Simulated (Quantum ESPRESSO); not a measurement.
# HgSe (F-43m) in Quantum ESPRESSO: a series of runs

The runs below take HgSe through phonons, equation of state, with LDA, RPBE+D4.

Everything below comes from runs of Quantum ESPRESSO 7.5. Logs are shortened: lines on timing, memory, paths and dates and some standing lists are left out, and cuts for length are marked.

**Measured values to compare with.**

“The pseudo-binary mercury chalcogenide alloy HgSe0.7S0.3 at high pressure: a mechanism of the zinc blende/cinnabar reconstructive phase transition”, 2002, arxiv:cond-mat/0209548 quotes, for a bulk crystal of HgSe: bulk modulus 51.6 ± 0.2 GPa.

How close the calculation comes is told below.

## (1) The crystal as given

The structure is cubic, space group F-43m (No. 216). The conventional cell has a = 6.078 Å, b = 6.078 Å, c = 6.078 Å, α = 90.00°, β = 90.00°, γ = 90.00°. Around Hg (site symmetry -43m) lie 4 Se at 2.63 Å. Se (site symmetry -43m) has 4 Hg at 2.63 Å as nearest neighbours.

## (2) Phonons, LDA

File pw.in:

```
&CONTROL
  calculation = 'scf'
  prefix = 'pwscf'
  outdir = './tmp'
  pseudo_dir = './pseudo'
  tprnfor = .true.
  tstress = .true.
  disk_io = 'low'
/
&SYSTEM
  ibrav = 0
  nat = 2
  ntyp = 2
  ecutwfc = 86
  nbnd = 26
  occupations = 'smearing'
  smearing = 'fd'
  degauss = 0.00367493
/
&ELECTRONS
  conv_thr = 4d-10
  electron_maxstep = 120
  mixing_beta = 0.5
/
ATOMIC_SPECIES
Hg   200.5920 Hg.upf
Se    78.9710 Se.upf
CELL_PARAMETERS angstrom
   0.0000000000    3.0390000000    3.0390000000
   3.0390000000    0.0000000000    3.0390000000
   3.0390000000    3.0390000000    0.0000000000
ATOMIC_POSITIONS crystal
Hg     0.0000000000    0.0000000000    0.0000000000
Se     0.7500000000    0.7500000000    0.7500000000
K_POINTS automatic
4 4 4 1 1 1
```

File relax.in:

```
&CONTROL
  calculation = 'vc-relax'
  prefix = 'pwscf'
  outdir = './tmp'
  pseudo_dir = './pseudo'
  tprnfor = .true.
  tstress = .true.
  disk_io = 'low'
  nstep = 40
  forc_conv_thr = 0.0001
  etot_conv_thr = 1d-06
/
&SYSTEM
  ibrav = 0
  nat = 2
  ntyp = 2
  ecutwfc = 86
  nbnd = 26
  occupations = 'smearing'
  smearing = 'fd'
  degauss = 0.00367493
/
&ELECTRONS
  conv_thr = 4d-10
  electron_maxstep = 120
  mixing_beta = 0.5
/
&IONS
  ion_dynamics = 'bfgs'
/
&CELL
  cell_dynamics = 'bfgs'
  press = 0
  press_conv_thr = 0.2
/
ATOMIC_SPECIES
Hg   200.5920 Hg.upf
Se    78.9710 Se.upf
CELL_PARAMETERS angstrom
   0.0000000000    3.0390000000    3.0390000000
   3.0390000000    0.0000000000    3.0390000000
   3.0390000000    3.0390000000    0.0000000000
ATOMIC_POSITIONS crystal
Hg     0.0000000000    0.0000000000    0.0000000000
Se     0.7500000000    0.7500000000    0.7500000000
K_POINTS automatic
4 4 4 1 1 1
```

File scf2.in:

```
&CONTROL
  calculation = 'scf'
  prefix = 'pwscf'
  outdir = './tmp'
  pseudo_dir = './pseudo'
  tprnfor = .true.
  tstress = .true.
  disk_io = 'low'
/
&SYSTEM
  ibrav = 0
  nat = 2
  ntyp = 2
  ecutwfc = 86
  nbnd = 26
  occupations = 'fixed'
/
&ELECTRONS
  conv_thr = 1d-13
  electron_maxstep = 120
  mixing_beta = 0.5
  startingpot = 'file'
  startingwfc = 'file'
/
ATOMIC_SPECIES
Hg   200.5920 Hg.upf
Se    78.9710 Se.upf
CELL_PARAMETERS angstrom
   0.0000000000    3.0302421635    3.0302421635
   3.0302421635    0.0000000000    3.0302421635
   3.0302421635    3.0302421635    0.0000000000
ATOMIC_POSITIONS crystal
Hg     0.0000000000    0.0000000000    0.0000000000
Se     0.7500000000    0.7500000000    0.7500000000
K_POINTS automatic
4 4 4 1 1 1
```

File ph.in:

```
phonons of HgSe
&INPUTPH
  prefix = 'pwscf'
  outdir = './tmp'
  tr2_ph = 1d-16
  fildyn = 'dyn'
  niter_ph = 60
  alpha_mix(1) = 0.7
  epsil = .true.
/
0.0000000000 0.0000000000 0.0000000000
```

File dynmat.in:

```
&INPUT
  fildyn = 'dyn'
  asr = 'crystal'
  lperm = .true.
  filout = 'dynmat.eig'
/
```

File dynmat_lo.in:

```
&INPUT
  fildyn = 'dyn'
  asr = 'crystal'
  filout = 'dynmat_lo.eig'
  q(1) = 0
  q(2) = 0
  q(3) = 1
/
```

Potentials or basis: PseudoDojo 0.4.1 SR LDA standard.

The run is started by

```sh
$ OMP_NUM_THREADS=1 pw.x -in pw.in > pw.out
$ OMP_NUM_THREADS=1 pw.x -in relax.in > relax.out
$ OMP_NUM_THREADS=1 pw.x -in scf2.in > scf2.out
$ OMP_NUM_THREADS=1 ph.x -in ph.in > ph.out
$ OMP_NUM_THREADS=1 dynmat.x -in dynmat.in > dynmat.out
$ OMP_NUM_THREADS=1 dynmat.x -in dynmat_lo.in > dynmat_lo.out
```

pw.out:

```text
This program is part of the open-source Quantum ESPRESSO suite
     for quantum simulation of materials; please cite
[... 9 lines left out ...]
     --------------------
     sticks:   dense  smooth     PW     G-vecs:    dense   smooth      PW
     Sum        1555    1555    451                40821    40821    6303

     Using Slab Decomposition

     bravais-lattice index     =            0
     lattice parameter (alat)  =       8.1217  a.u.
     unit-cell volume          =     378.8076 (a.u.)^3
     number of atoms/cell      =            2
     number of atomic types    =            2
     number of electrons       =        36.00
     number of Kohn-Sham states=           26
     kinetic-energy cutoff     =      86.0000  Ry
     charge density cutoff     =     344.0000  Ry
     scf convergence threshold =      4.0E-10
     mixing beta               =       0.5000
     number of iterations used =            8  plain     mixing
     Exchange-correlation= SLA  PW   NOGX NOGC
                           (   1   4   0   0   0   0   0)

     celldm(1)=   8.121656  celldm(2)=   0.000000  celldm(3)=   0.000000
     celldm(4)=   0.000000  celldm(5)=   0.000000  celldm(6)=   0.000000

     crystal axes: (cart. coord. in units of alat)
               a(1) = (   0.000000   0.707107   0.707107 )
               a(2) = (   0.707107   0.000000   0.707107 )
               a(3) = (   0.707107   0.707107   0.000000 )

     reciprocal axes: (cart. coord. in units 2 pi/alat)
               b(1) = ( -0.707107  0.707107  0.707107 )
               b(2) = (  0.707107 -0.707107  0.707107 )
               b(3) = (  0.707107  0.707107 -0.707107 )

     PseudoPot. # 1 for Hg read from file:
     Hg.upf
     Pseudo is Norm-conserving + core correction, Zval = 20.0
     Generated using ONCVPSP code by D. R. Hamann
     Using radial grid of 1232 points,  7 beta functions with:
                l(1) =   0
                l(2) =   0
                l(3) =   1
                l(4) =   1
                l(5) =   2
                l(6) =   2
                l(7) =   3

     PseudoPot. # 2 for Se read from file:
     Se.upf
     Pseudo is Norm-conserving + core correction, Zval = 16.0
     Generated using ONCVPSP code by D. R. Hamann
     Using radial grid of 1198 points,  6 beta functions with:
                l(1) =   0
                l(2) =   0
                l(3) =   1
                l(4) =   1
                l(5) =   2
                l(6) =   2

     atomic species   valence    mass     pseudopotential
     Hg               20.00   200.59200     Hg( 1.00)
     Se               16.00    78.97100     Se( 1.00)

     24 Sym. Ops. (no inversion) found

   Cartesian axes

     site n.     atom                  positions (alat units)
         1        Hg     tau(   1) = (   0.0000000   0.0000000   0.0000000  )
         2        Se     tau(   2) = (   1.0606602   1.0606602   1.0606602  )

     number of k points=    10  Fermi-Dirac smearing, width (Ry)=  0.0037
                       cart. coord. in units 2pi/alat
        k(    1) = (   0.0883883   0.0883883   0.0883883), wk =   0.0625000
        k(    2) = (   0.2651650   0.2651650  -0.0883883), wk =   0.1875000
        k(    3) = (  -0.2651650  -0.2651650   0.4419417), wk =   0.1875000
        k(    4) = (  -0.0883883  -0.0883883   0.2651650), wk =   0.1875000
        k(    5) = (   0.4419417   0.0883883   0.0883883), wk =   0.1875000
        k(    6) = (  -0.0883883  -0.4419417   0.6187184), wk =   0.3750000
        k(    7) = (   0.0883883  -0.2651650   0.4419417), wk =   0.3750000
        k(    8) = (  -0.6187184   0.0883883   0.0883883), wk =   0.1875000
        k(    9) = (   0.2651650   0.2651650   0.2651650), wk =   0.0625000
        k(   10) = (  -0.2651650  -0.2651650   0.7954951), wk =   0.1875000

     Dense  grid:    40821 G-vectors     FFT dimensions: (  48,  48,  48)

     Initial potential from superposition of free atoms

     starting charge      35.9999, renormalised to      36.0000
     Starting wfcs are   19 randomized atomic wfcs +    7 random wfcs

     Self-consistent Calculation

     iteration #  1     ecut=    86.00 Ry     beta= 0.50
     Davidson diagonalization with overlap
     ethr =  1.00E-02,  avg # of iterations =  5.2

     Threshold (ethr) on eigenvalues was too large:
     Diagonalizing with lowered threshold

     Davidson diagonalization with overlap
     ethr =  1.81E-04,  avg # of iterations =  2.8

     total energy              =    -575.81018573 Ry
     estimated scf accuracy    <       0.06557981 Ry

     iteration #  2     ecut=    86.00 Ry     beta= 0.50
     Davidson diagonalization with overlap
     ethr =  1.82E-04,  avg # of iterations =  2.2

     total energy              =    -575.82838809 Ry
     estimated scf accuracy    <       0.00943913 Ry

     iteration #  3     ecut=    86.00 Ry     beta= 0.50
     Davidson diagonalization with overlap
     ethr =  2.62E-05,  avg # of iterations =  2.6

     total energy              =    -575.82991325 Ry
     estimated scf accuracy    <       0.00061873 Ry

     iteration #  4     ecut=    86.00 Ry     beta= 0.50
     Davidson diagonalization with overlap
     ethr =  1.72E-06,  avg # of iterations =  5.4

     total energy              =    -575.82995629 Ry
     estimated scf accuracy    <       0.00001475 Ry

     iteration #  5     ecut=    86.00 Ry     beta= 0.50
     Davidson diagonalization with overlap
     ethr =  4.10E-08,  avg # of iterations =  2.0

     total energy              =    -575.82995848 Ry
     estimated scf accuracy    <       0.00000118 Ry

     iteration #  6     ecut=    86.00 Ry     beta= 0.50
     Davidson diagonalization with overlap
     ethr =  3.29E-09,  avg # of iterations =  2.0

     total energy              =    -575.82995860 Ry
     estimated scf accuracy    <       0.00000001 Ry

     iteration #  7     ecut=    86.00 Ry     beta= 0.50
     Davidson diagonalization with overlap
     ethr =  3.02E-11,  avg # of iterations =  2.4

     total energy              =    -575.82995861 Ry
     estimated scf accuracy    <          1.4E-09 Ry

     iteration #  8     ecut=    86.00 Ry     beta= 0.50
     Davidson diagonalization with overlap
     ethr =  3.81E-12,  avg # of iterations =  2.0

     End of self-consistent calculation

          k = 0.0884 0.0884 0.0884 (  5071 PWs)   bands (ev):

  -106.0376 -54.2411 -54.2410 -54.2410 -38.9146 -38.9146 -38.9146 -38.9102
   -38.9102  -4.6793   1.6547   1.6611   1.6611   2.3809   2.3809   6.8290
     8.6452   8.6452   9.3206  13.8147  14.4199  14.4199  18.0405  19.1896
    19.1896  19.8843

          k = 0.2652 0.2652-0.0884 (  5100 PWs)   bands (ev):

  -106.0376 -54.2413 -54.2411 -54.2411 -38.9147 -38.9146 -38.9146 -38.9102
   -38.9102  -4.4056   1.7705   1.7816   1.9088   2.3604   2.4305   4.9498
     7.3026   8.2114  10.4241  14.0459  14.7329  14.9717  18.3260  18.9531
    20.0111  21.8533

          k =-0.2652-0.2652 0.4419 (  5099 PWs)   bands (ev):

  -106.0376 -54.2414 -54.2411 -54.2411 -38.9147 -38.9146 -38.9146 -38.9102
   -38.9102  -4.2368   1.8095   1.8504   2.3380   2.4356   2.6363   3.4559
     7.1514   7.6038  10.5292  14.2721  15.3520  15.5436  18.4271  19.7519
    20.6023  21.4022

          k =-0.0884-0.0884 0.2652 (  5084 PWs)   bands (ev):

  -106.0376 -54.2412 -54.2411 -54.2411 -38.9146 -38.9146 -38.9146 -38.9102
   -38.9102  -4.5215   1.6701   1.7642   1.7802   2.3470   2.4156   5.7971
     7.9835   7.9845  10.3403  13.0929  14.9953  15.2150  17.5356  19.4599
    19.8017  21.2245

          k = 0.4419 0.0884 0.0884 (  5088 PWs)   bands (ev):

  -106.0376 -54.2413 -54.2412 -54.2411 -38.9147 -38.9146 -38.9146 -38.9102
   -38.9102  -4.2900   1.7373   1.9385   1.9742   2.3852   2.4588   4.7147
     6.9828   7.1801  11.3202  12.3851  15.5758  16.4324  17.5620  20.4763
    21.3789  22.7961

          k =-0.0884-0.4419 0.6187 (  5103 PWs)   bands (ev):

  -106.0376 -54.2414 -54.2413 -54.2412 -38.9147 -38.9146 -38.9146 -38.9102
   -38.9102  -4.1208   1.8820   2.0057   2.2357   2.4071   2.8447   3.5648
     6.0090   6.7367  11.9397  13.3442  15.2045  16.8111  17.9908  20.5690
    21.5011  22.4411

          k = 0.0884-0.2652 0.4419 (  5114 PWs)   bands (ev):

  -106.0376 -54.2414 -54.2412 -54.2411 -38.9147 -38.9146 -38.9146 -38.9102
   -38.9102  -4.2395   1.8307   1.8859   2.1515   2.4153   2.4985   4.1250
     6.5365   7.4646  11.2990  13.7243  14.6170  16.2305  18.2091  20.2891
    20.8191  21.5303

          k =-0.6187 0.0884 0.0884 (  5107 PWs)   bands (ev):

  -106.0376 -54.2414 -54.2412 -54.2412 -38.9148 -38.9146 -38.9146 -38.9102
   -38.9102  -4.1208   1.7983   2.0937   2.1203   2.4787   2.6918   3.7886
     6.3100   6.6583  11.5520  12.1311  16.4772  17.6397  18.0728  20.7843
    21.7039  22.0891

          k = 0.2652 0.2652 0.2652 (  5081 PWs)   bands (ev):

  -106.0376 -54.2414 -54.2411 -54.2411 -38.9147 -38.9146 -38.9146 -38.9102
   -38.9102  -4.3348   1.7850   1.7850   2.1615   2.4125   2.4125   4.1100
     7.9529   7.9529   9.7717  14.9668  14.9668  14.9694  17.7188  19.5896
    19.5896  22.4656

          k =-0.2652-0.2652 0.7955 (  5103 PWs)   bands (ev):

  -106.0376 -54.2414 -54.2413 -54.2411 -38.9147 -38.9146 -38.9146 -38.9102
   -38.9102  -4.1694   1.8474   1.9409   2.3227   2.4027   2.6958   3.5997
     6.0884   7.3712  11.4098  13.8194  15.6085  15.9810  18.0111  19.4935
    21.1002  22.6711

     the Fermi energy is     9.0003 ev

!    total energy              =    -575.82995861 Ry
     estimated scf accuracy    <          2.9E-11 Ry
     smearing contrib. (-TS)   =      -0.00000587 Ry
     internal energy E=F+TS    =    -575.82995274 Ry

     The total energy is F=E-TS. E is the sum of the following terms:
     one-electron contribution =    -343.30462724 Ry
     hartree contribution      =     176.63911054 Ry
     xc contribution           =    -102.61876940 Ry
     ewald contribution        =    -306.54566663 Ry

     convergence has been achieved in   8 iterations

     Forces acting on atoms (cartesian axes, Ry/au):

     atom    1 type  1   force =     0.00000000    0.00000000    0.00000000
     atom    2 type  2   force =     0.00000000    0.00000000    0.00000000

     Total force =     0.000000     Total SCF correction =     0.000000

     Computing stress (Cartesian axis) and pressure

          total   stress  (Ry/bohr**3)                   (kbar)     P=       -4.92
  -0.00003342   0.00000000   0.00000000           -4.92        0.00        0.00
   0.00000000  -0.00003342   0.00000000            0.00       -4.92        0.00
   0.00000000   0.00000000  -0.00003342            0.00        0.00       -4.92

=------------------------------------------------------------------------------=
   JOB DONE.
=------------------------------------------------------------------------------=
```

Wall time 10 min (1 thread of Intel Xeon Platinum 8375C at 2.90GHz (Ice Lake), shared host); peak memory 0.11 GiB.

What came out:

```
Free energy                                             : -7834.5664 eV
Relaxed volume                                          : 27.82 Å³/atom
Relaxed cell                                            : a = 4.285 Å, b = 4.285 Å, c = 4.285 Å, α = 60.00°, β = 60.00°, γ = 60.00°
Space group after relaxing (to 0.05 Å)                  : F-43m (No. 216)
Pressure after relaxing                                 : 0.0 GPa
Electronic dielectric tensor (diagonal)                 : 23.65
Born charges (mean of the diagonal)                     : Hg +3.49; Se -3.62 e
Highest phonon frequency at Γ, LO-TO splitting left out : 132 cm⁻¹
Static dielectric tensor (diagonal)                     : 34.96
```

The path:
```csv
step,energy change (eV),largest force (eV/Å),pressure (GPa),volume (Å³)
1,0.0000,0.0000,-0.49,56.13
2,-0.0004,0.0000,-0.35,55.99
3,-0.0007,0.0000,-0.14,55.78
4,-0.0007,0.0000,0.00,55.65
5,-0.0007,0.0000,0.00,55.65
```

Final structure:
```cif
data_structure
_symmetry_space_group_name_H-M 'P 1'
_symmetry_Int_Tables_number 1
_cell_length_a 4.2854
_cell_length_b 4.2854
_cell_length_c 4.2854
_cell_angle_alpha 60.000
_cell_angle_beta 60.000
_cell_angle_gamma 60.000
_cell_volume 55.65
loop_
_atom_site_label
_atom_site_type_symbol
_atom_site_fract_x
_atom_site_fract_y
_atom_site_fract_z
_atom_site_occupancy
Hg1 Hg 0.00000 0.00000 0.00000 1
Se1 Se 0.75000 0.75000 0.75000 1
```

Levels at points of the mesh, in eV from the valence-band top:
| k point | band 16 | band 17 | band 18 | band 19 | band 20 | band 21 |
| --- | --- | --- | --- | --- | --- | --- |
| (0.12, 0.12, 0.12) | -1.81 | 0.00 | 0.00 | 0.68 | 5.16 | 5.77 |

Phonon frequencies in cm⁻¹ (negative: imaginary):
```
              q point           frequencies
(0.000, 0.000, 0.000)  -4 -4 -4 132 132 132
```

Electronic dielectric tensor:
```
23.65  0.00  0.00
 0.00 23.65  0.00
 0.00  0.00 23.65
```

Born effective charge tensors (e):
atom 1, Hg
```
3.49 0.00 0.00
0.00 3.49 0.00
0.00 0.00 3.49
```
atom 2, Se
```
-3.62  0.00  0.00
 0.00 -3.62  0.00
 0.00  0.00 -3.62
```

Optical modes at Γ, degenerate ones joined, polar ones without the macroscopic field:
```csv
cm⁻¹,components,symmetry,active in,"IR intensity, summed ((D/Å)²/amu)"
132,3,T2,IR and Raman,15.46
```

Zone-centre frequencies without and with the macroscopic field along z (cm⁻¹):
```
                optical modes in rising order
       without                    132 132 132
with the field                    132 132 161
```

Static dielectric tensor, electrons and zone-centre modes:
```
34.96  0.00  0.00
 0.00 34.96  0.00
 0.00  0.00 34.96
```

Caveat: the k mesh is coarse; the mesh is thin for the dielectric tensor, Born charges and intensities, which usually come out too large; the shifted mesh misses Γ, where the gap is smaller or closed, so treating the crystal as an insulator may be wrong and the dielectric response too small; the Born charges break their sum rule by 0.13 e, a sign of too thin a mesh. The run has no spin-orbit coupling, so splittings on Hg are missing.

(Part 1 of 2 ends here.)
